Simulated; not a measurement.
Suppose Ti2AlN takes space group R-3m (No. 166), with Ti on 6c; Al on 3a; N on 3b.

Computed with an electronic-structure code, DFT PBE, scalar-relativistic, plane waves, PAW. Cutoff 420 eV, Γ-centred mesh, Gaussian smearing, no spin polarisation.

Formation energies are uncorrected and refer to the elements' standard structures at the same level (N₂ as a molecule).

Q: Which cell and coordinates does it relax to?

A:

Space group R-3m:H (No. 166). a = 4.732 Å, b = 4.732 Å, c = 9.279 Å, α = 90.00°, β = 90.00°, γ = 120.00°
```tsv
atom	site	symmetry	x	y	z
Ti	6c	3m	0.3333	0.6667	0.3744
Al	3a	-3m	0.0000	0.0000	0.0000
N	3b	-3m	0.3333	0.6667	0.1667
```

Around Ti lie 1 N at 1.93 Å, 4 Al at 2.71–2.76 Å and 3 Ti at 2.84 Å; around Al lie 8 Ti at 2.71–2.76 Å and 6 N at 3.14 Å; N has 2 Ti at 1.93 Å, 6 Ti at 2.97 Å and 6 Al at 3.14 Å. Another local minimum with the same sites may exist.

Q: And its energy and gap?

A: The energy over the elements is +0.07 eV/atom and the gap on the 12×12×12 mesh of the 4-atom cell is 0 eV (a metal). A positive value: parting into the elements would lower its energy.

The last run used Gaussian smearing of 0.10 eV. A structure relaxed within its symmetry needn't be a true minimum. Another cell of Ti2AlN relaxed alike, in P6_3/mmc (a Materials Project cell), lies 1.25 eV/atom lower, so this cell isn't the stable form at this level.

Wall time of the runs, where recorded: PBE single point (4 atoms), 12 s; PBE cell relaxation (3 runs, 4 to 8 atoms), 45 to 80 s each. They ran on one thread of Arm Neoverse V1. Launch command: `dft run input.yaml --threads 1 --pin off --max-ram 2560MiB --backend cpu --events-out ev --progress --plain --runs-dir out`. This isn't a like-for-like benchmark. The hosts were shared, so the times are rough. The program was a development build.
